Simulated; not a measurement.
Single points with PBE, PAW, spin-restricted, at the geometries given.

Problem. Which of them gave these results: gap on the mesh 0.38 eV, pressure 1.0 GPa, largest force 0.06 eV/Å, largest positive Bader charge +0.67 e?
A.
LiRhO2 (420 eV, 10×10×10 mesh on the cell that ran, as a rule the primitive one, fermi-dirac 0.1 eV)
```cif
data_structure
_symmetry_space_group_name_H-M 'R-3m:H'
_symmetry_Int_Tables_number 166
_cell_length_a 3.0484
_cell_length_b 3.0484
_cell_length_c 14.4343
_cell_angle_alpha 90.000
_cell_angle_beta 90.000
_cell_angle_gamma 120.000
_cell_volume 116.16
loop_
_atom_site_label
_atom_site_type_symbol
_atom_site_symmetry_multiplicity
_atom_site_Wyckoff_symbol
_atom_site_fract_x
_atom_site_fract_y
_atom_site_fract_z
_atom_site_occupancy
Rh1 Rh 3 a 0.00000 0.00000 0.00000 1
Li1 Li 3 b 0.66667 0.33333 0.83333 1
O1 O 6 c 0.33333 0.66667 0.91667 1
```
B.
TlSe (420 eV, 5×5×5 mesh on the cell that ran, as a rule the primitive one, methfessel-paxton 0.0197 eV)
```
Tl Se
1.0
    -4.06434    4.06434    3.54743
     4.06434   -4.06434    3.54743
     4.06434    4.06434   -3.54743
Tl Se
4 4
Cartesian
  0.0000 0.0000 1.7737
  0.0000 0.0000 5.3211
  0.0000 4.0643 1.7737
  4.0643 0.0000 1.7737
  1.4550 5.5194 0.0000
  2.6093 1.4550 0.0000
  2.6093 -1.4550 3.5474
  1.4550 2.6093 3.5474
```
C.
Cs2LiYCl6 (420 eV, 4×4×4 mesh on the cell that ran, as a rule the primitive one, fermi-dirac 0.1 eV)
Space group Fm-3m (No. 225). a = 10.474 Å, b = 10.474 Å, c = 10.474 Å, α = 90.00°, β = 90.00°, γ = 90.00°
```
atom  site  symmetry       x       y       z
   Y    4a      m-3m  0.0000  0.0000  0.0000
  Cl   24e      4m.m  0.2505  0.0000  0.0000
  Li    4b      m-3m  0.5000  0.0000  0.0000
  Cs    8c      -43m  0.2500  0.7500  0.7500
```

Solution. B. The others gave LiRhO2: gap 1.16 eV, -6.9 GPa; Cs2LiYCl6: gap 4.96 eV, 1.1 GPa.

Origins: TlSe, a database entry at a rescaled volume; LiRhO2, a database entry at a rescaled volume; Cs2LiYCl6, a database entry at a rescaled volume. Caveats for one or more cells: no spin-orbit coupling, which can shift this gap by tenths of an eV; the mesh misses a band edge that the path finds.

Run times: 3 timed runs behind this (inputs of 4 to 10 atoms) needed 29 to 81 s of wall time each, on one thread (processor not recorded). The program was a development build.
